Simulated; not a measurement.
# CuCl: one input, then a changed one

The cell is the one relaxed in the Materials Project (mp-571386), not relaxed further here; entries there can be hypothetical. The listed cell was then made from it by scaling, straining or moving an atom.

First run: DFT, r2SCAN, PAW with the program's default frozen-core files, scalar-relativistic.

Command: `dft run input.yaml --threads 1 --pin off --max-ram 2048MiB --backend cpu --events-out ev --progress --plain --runs-dir out` The run took 2.9 s on 1 thread of Intel(R) Xeon(R) 6975P-C (Granite Rapids), on a shared host, peak memory 0.45 GiB.

```yaml
crystal:
  lattice:
    - [0.0, 2.5812055667, 2.5812055667]
    - [2.5812055667, 0.0, 2.5812055667]
    - [2.5812055667, 2.5812055667, 0.0]
  atoms:
    - { symbol: Cu, position: [0.0, 0.0, 0.0] }
    - { symbol: Cl, position: [0.5, 0.5, 0.5] }
kpoints:
  mp_grid: { grid: [9, 9, 9] }
scf:
  occupations: { method: fermi_dirac, width: 0.02 }
hamiltonian:
  xc: r2scan
  pseudopotentials: { kind: paw }
output:
  forces: true
  stress: true
  eigenvalues: true
  efg: { contact_densities: true }
```

Result: converged; pressure -2.84 GPa; gap on the k mesh 0.79 eV (the mesh can miss the band edges); 7 SCF iterations.

The input is then changed:

```diff
@@ -10,8 +10,10 @@
   mp_grid: { grid: [9, 9, 9] }
 scf:
-  occupations: { method: fermi_dirac, width: 0.02 }
+  occupations: { method: methfessel_paxton, width: 0.05 }
+  mixing: { algorithm: anderson, beta: 0.5, ndim: 8 }
 hamiltonian:
   xc: r2scan
   pseudopotentials: { kind: paw }
+  dispersion: d3bj
 output:
   forces: true
```

Question: Predict the outcome of the changed run.

Answer: It converged; pressure -4.29 GPa; gap on the k mesh 0.79 eV (the mesh can miss the band edges); 7 SCF iterations.
